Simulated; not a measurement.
# In2Se3 (P-1): band structure with PBE

Aim: the band structure of In2Se3 with PBE.

Everything below comes from runs of the program. Logs are shortened: lines on timing, memory, paths and dates and some standing lists are left out, and cuts for length are marked.

## (1) The structure

The typed cell holds 5 atoms: a = 3.975 Å, b = 3.976 Å, c = 9.864 Å, α = 89.81°, β = 89.90°, γ = 60.03°.

The cell comes from a database or a generator and needn't be the stable form of this composition.

## (2) Band structure, PBE

File input.yaml:

```yaml
crystal:
  lattice:
    - [3.9754087609, 0.0, 0.0]
    - [1.986098734, 3.4440312671, 0.0]
    - [0.0164400351, 0.028333768, 9.864078364]
  atoms:
    - { symbol: In, position: [0.66684806, 0.66583123, 0.1896293] }
    - { symbol: In, position: [0.33315194, 0.33416877, 0.8103707] }
    - { symbol: Se, position: [0.6665612, 0.66881569, 0.67634528] }
    - { symbol: Se, position: [0.3334388, 0.33118431, 0.32365472] }
    - { symbol: Se, position: [0.0, 0.0, 0.0] }
hamiltonian:
  xc: pbe
  pseudopotentials: { kind: paw }
kpoints:
  mp_grid: { grid: [8, 8, 3] }
  band_path:
    path:
      - [[0.0, 0.0, 0.5], [0.0, 0.0, 0.0], [0.5, 0.0, 0.0]]
      - [[0.5, 0.0, 0.5], [0.0, 0.0, 0.0], [0.0, 0.5, 0.0]]
      - [[0.0, 0.5, 0.5], [0.0, 0.0, 0.0], [0.5, 0.5, 0.0]]
      - [[0.5, 0.5, 0.5], [0.0, 0.0, 0.0]]
    npoints: 14
scf:
  occupations: { method: fermi_dirac, width: 0.05 }
  n_extra_bands: 12
output:
  forces: true
  stress: true
  eigenvalues: true
  fatbands: false
```

Potentials or basis: built-in PAW.

Command:

```sh
> dft run input.yaml --threads 2 --pin off --max-ram 5632MiB --backend cpu --events-out ev --progress --plain --runs-dir out
```

Log:

```text
Warning: RAYON_NUM_THREADS=2 ignored (pool sized by the plan → 2); use --threads N
scf.n_extra_bands = 12 over 37 filled bands (N_el = 74.0): the run solves 49 bands
Engine: dft, aarch64-unknown-linux-gnu
Pseudopotentials: kind: paw
Pseudopotential: In, paw, valence charge 13, recommended cutoff 420 eV (normal), In.paw
Pseudopotential: Se, paw, valence charge 16, recommended cutoff 420 eV (normal), Se.paw
Functional definition: PBE
  parameter kappa = 0.804
  parameter beta = 0.06672455060314922
  exchange = pbe_x(kappa = kappa, mu = beta*pi^2/3)
  correlation = pbe_c(beta = beta)
Crystal: 5 atoms, lattice volume = 135.053 Å³
Basis set: ecut = 420 eV, 2667 PW (Γ), exchange–correlation on 54×54×144 points (8 copies of the dense FFT grid, shifted against one another)
Bands: 49, of which v1, the nominal top of the filled ones, is band 37 counted from 1 (36 counted from 0)
Symmetry: 2 space group operations
Space group: P-1 (ITA 2), of the structure as read, at distance tolerance 5.1e-5 Å
k-points: 98 of 192
Non-local potential: In, projectors of the file, l = 0: 2, l = 1: 2, l = 2: 2, l = 3: 2
Non-local potential: Se, projectors of the file, l = 0: 2, l = 1: 2, l = 2: 3, l = 3: 1
PAW form: soft (Blöchl's): semilocal exchange-correlation on the pseudo side does not see the compensation charge
PAW one-centre angular grid: In, 590 points (default); XC on 64 Gauss nodes
PAW one-centre angular grid: Se, 590 points (default); XC on 64 Gauss nodes
Initial density: superposition of atomic densities (neutral atoms: chi_scale 0, normalization atom), corrected by the library's trained network
Initial wavefunctions: pseudopotential atomic-orbital guess
Functional: x = pbe(κ = 0.804, μ = 0.2195149727645171), c = pbe(β = 0.06672455060314922)
SCF iter   1: F=—  HF=-27605.310721 eV  |F-HF|=—  |Δ(HF+E_count)|=         —  Δρ=1.36e-3  dr2=5.77e-3  ethr=1.77e-3  ⟨swp⟩=6.0  Hψ=18733  notcnv=0  defer=123
preconditioner: auto → Resta (q_TF=auto, 2.468 Å⁻¹)  ε∞=3.0  [insulator: Δε(μ)=0.239 eV  Ē_g=15.167 eV  σ=0.050 eV  W_gap=0.77  n_scr=36 (ndim 8)  ℏωp=21.2 eV  f_vac=0.115  D(μ)=0.21/eV (n_scr^D=0)  ε∞_Penn≈3.0]
SCF iter   2: F=—  HF=-27605.307151 eV  |F-HF|=—  |Δ(HF+E_count)|=   3.57e-3  Δρ=8.87e-4  dr2=1.20e-3  ethr=7.80e-6  ⟨swp⟩=2.9  Hψ=9893  notcnv=0  defer=260
SCF iter   3: F=—  HF=-27605.306992 eV  |F-HF|=—  |Δ(HF+E_count)|=   1.59e-4  Δρ=3.67e-4  dr2=2.44e-4  ethr=1.62e-6  ⟨swp⟩=2.9  Hψ=7520  notcnv=0  defer=260
SCF iter   4: F=—  HF=-27605.307024 eV  |F-HF|=—  |Δ(HF+E_count)|=   3.21e-5  Δρ=1.31e-4  dr2=2.39e-5  ethr=3.30e-7  ⟨swp⟩=2.0  Hψ=6467  notcnv=0  defer=260
SCF iter   5: F=—  HF=-27605.307033 eV  |F-HF|=—  |Δ(HF+E_count)|=   8.44e-6  Δρ=4.47e-5  dr2=4.59e-6  ethr=3.22e-8  ⟨swp⟩=2.0  Hψ=6428  notcnv=0  defer=260
SCF iter   6: F=—  HF=-27605.307034 eV  |F-HF|=—  |Δ(HF+E_count)|=   1.37e-6  Δρ=1.37e-5  dr2=2.87e-7  ethr=6.21e-9  ⟨swp⟩=2.1  Hψ=5531  notcnv=0  defer=260
SCF iter   7: F=-27605.307034 eV  HF=-27605.307034 eV  |F-HF|=8.14e-9  |Δ(HF+E_count)|=   2.96e-7  Δρ=4.55e-6  dr2=3.57e-8  ethr=1.35e-10  ⟨swp⟩=10.1  Hψ=24059  notcnv=0
SCF 1 converged in 7 iterations: F = -27605.307034 eV  dr2 = 3.57e-8
NSCF: frozen V_eff on 102 k-points
SCF converged after 7 iterations
Free energy (F): -27605.307034 eV
Harris-Foulkes:  -27605.307034 eV  (|F-HF|=8.14e-9)
Internal energy: -27605.304525 eV  (E = F + TS)
E sigma→0 (E₀):  -27605.305780 eV
Entropy (-TS):   -0.002509 eV (-0.502 meV/atom)
Fermi energy:    7.261064 eV
--- Per-component energies (eV) ---
  E_band       = -1262.954790
  E_kinetic    = 842.382866
  E_local      = -10617.707574  (includes V_loc(G=0)·N_el)
  E_nonlocal   = -1050.833880
  E_hartree    = 5005.109690
  E_xc         = -741.993794
  E_vxc        = -491.755680  (∫ρ·V_xc dr)
  E_paw        = -14047.387223  (= ΣΔE_a)
  E_vpaw       = 44.729706  (= ΣTr[D̂ρ^β])
  E_aug_tail   = -0.001740  (compensation charges beyond the density's cutoff)
  E_ewald      = -6994.872871
  E_smearing   = -0.002509  (= −TS)
  E_closure    = 0.000000  (closes the sum)
  Σ components = -27605.307034   (vs F -27605.307034, Δ=0.00e0)
--- Forces (eV/Å), atoms counted from 1 ---
  atom   1  In    -0.00284265    -0.00356216    -0.15115463
  atom   2  In     0.00284265     0.00356216     0.15115463
  atom   3  Se    -0.00126908    -0.00171682    -0.24336727
  atom   4  Se     0.00126908     0.00171682     0.24336727
  atom   5  Se     0.00000000     0.00000000     0.00000000
  max |Σ_I F_I| component: 0.00e0 eV/Å
--- Stress (GPa, compression-positive) ---
        1.878173       0.005890      -0.005240
        0.005890       1.877959      -0.007755
       -0.005240      -0.007755       1.708714
  P = ⅓ Tr σ = 1.8216 GPa (18.216 kbar)
--- Band table (eV; the first three rows and the last of 98) ---
  k-point 0: bands = ["-39.5750", "-39.5749", "-39.5638", "-39.5634", "-39.5583", "-39.4343", "-39.4343", "-39.4343", "-39.4343", "-39.4066", "-39.4065", "-39.4065", "-39.4064", "-39.3960", "-39.3960", "-6.8708", "-6.8707", "-6.8591", "-6.8588", "-6.8521", "-6.8521", "-6.7681", "-6.7681", "-6.7580", "-6.7578", "-5.9348", "-5.3227", "-4.8716", "2.0187", "3.6509", "6.5944", "6.5998", "6.7531", "6.7608", "6.9477", "6.9498", "6.9519", "8.1251", "10.0420", "10.3448", "12.2255", "12.2308", "12.8592", "13.3706", "13.3781", "15.2680", "15.6535", "15.6561", "15.7007"]
  k-point 1: bands = ["-39.5750", "-39.5749", "-39.5638", "-39.5634", "-39.5583", "-39.4343", "-39.4343", "-39.4343", "-39.4343", "-39.4066", "-39.4065", "-39.4065", "-39.4064", "-39.3960", "-39.3960", "-6.8709", "-6.8708", "-6.8590", "-6.8587", "-6.8522", "-6.8520", "-6.7681", "-6.7681", "-6.7580", "-6.7578", "-5.9028", "-5.4162", "-4.8028", "1.8695", "4.0354", "6.2529", "6.5755", "6.5790", "6.8098", "6.8141", "6.9117", "6.9162", "8.8702", "9.8290", "10.2910", "12.1865", "12.1899", "12.9390", "13.4571", "13.4667", "15.0318", "15.2959", "15.7349", "15.7396"]
  k-point 2: bands = ["-39.5750", "-39.5749", "-39.5638", "-39.5635", "-39.5583", "-39.4343", "-39.4343", "-39.4342", "-39.4342", "-39.4066", "-39.4065", "-39.4065", "-39.4064", "-39.3960", "-39.3959", "-6.9522", "-6.9291", "-6.8638", "-6.8526", "-6.8235", "-6.8219", "-6.7727", "-6.7648", "-6.7641", "-6.7540", "-5.8165", "-5.1751", "-4.7243", "2.0947", "3.5113", "5.7037", "5.8563", "6.1881", "6.3333", "6.6584", "6.9837", "6.9928", "9.0588", "10.1053", "11.1019", "11.8574", "12.5334", "12.6798", "13.6861", "13.8422", "14.7317", "15.2841", "15.8458", "15.9468"]
  k-point 97: bands = ["-39.5750", "-39.5746", "-39.5639", "-39.5635", "-39.5582", "-39.4343", "-39.4343", "-39.4340", "-39.4340", "-39.4066", "-39.4065", "-39.4065", "-39.4065", "-39.3958", "-39.3958", "-7.2517", "-7.1534", "-6.8534", "-6.8326", "-6.8225", "-6.8007", "-6.7579", "-6.7387", "-6.7126", "-6.7088", "-4.8215", "-4.2472", "-3.9723", "1.3139", "2.1792", "3.0936", "4.9731", "5.0476", "5.0911", "5.7222", "6.8237", "6.8513", "7.6163", "9.7127", "10.8519", "12.5908", "12.9223", "13.0100", "13.2003", "15.1162", "15.2602", "15.6272", "17.5112", "17.7936"]
```

It took 22 s on 2 threads of Arm Neoverse V2, shared host; peak memory 0.69 GiB.

What came out:

```
Free energy             : -27605.3070 eV
Pressure                : 1.8 GPa
Largest force           : 0.243 eV/Å
Band gap on the k mesh  : 0.23 eV, indirect (least direct gap 0.58 eV)
Band gap along the path : 0.32 eV, indirect (least direct gap 0.58 eV)
```

Forces on the atoms (eV/Å):
```
In  -0.003 -0.004 -0.151
In   0.003  0.004  0.151
Se  -0.001 -0.002 -0.243
Se   0.001  0.002  0.243
Se   0.000  0.000  0.000
```

Levels at the corners of the path, in eV from the valence-band top:
```
point  band 34  band 35  band 36  band 37  band 38  band 39  band 40  band 41
    X    -0.17    -0.17    -0.12    -0.12     2.14     2.65     3.27     5.16
    Γ    -0.25    -0.06    -0.06    -0.06     1.11     3.03     3.33     5.21
    Y    -1.59    -1.19    -0.53    -0.26     0.32     3.01     4.13     5.43
    L    -1.95    -1.32    -0.16    -0.06     0.71     2.61     3.74     5.75
    Γ    -0.25    -0.06    -0.06    -0.06     1.11     3.03     3.33     5.21
    Z    -1.59    -1.19    -0.52    -0.26     0.32     3.01     4.13     5.43
    N    -1.95    -1.32    -0.16    -0.07     0.71     2.61     3.74     5.75
    Γ    -0.25    -0.06    -0.06    -0.06     1.11     3.03     3.33     5.21
    M    -1.58    -1.19    -0.53    -0.27     0.32     3.00     4.13     5.43
    R    -1.95    -1.32    -0.16    -0.05     0.70     2.60     3.73     5.75
    Γ    -0.25    -0.06    -0.06    -0.06     1.11     3.03     3.33     5.21
```

Caveat: spin-orbit coupling is left out, which moves the levels of the heavy elements.
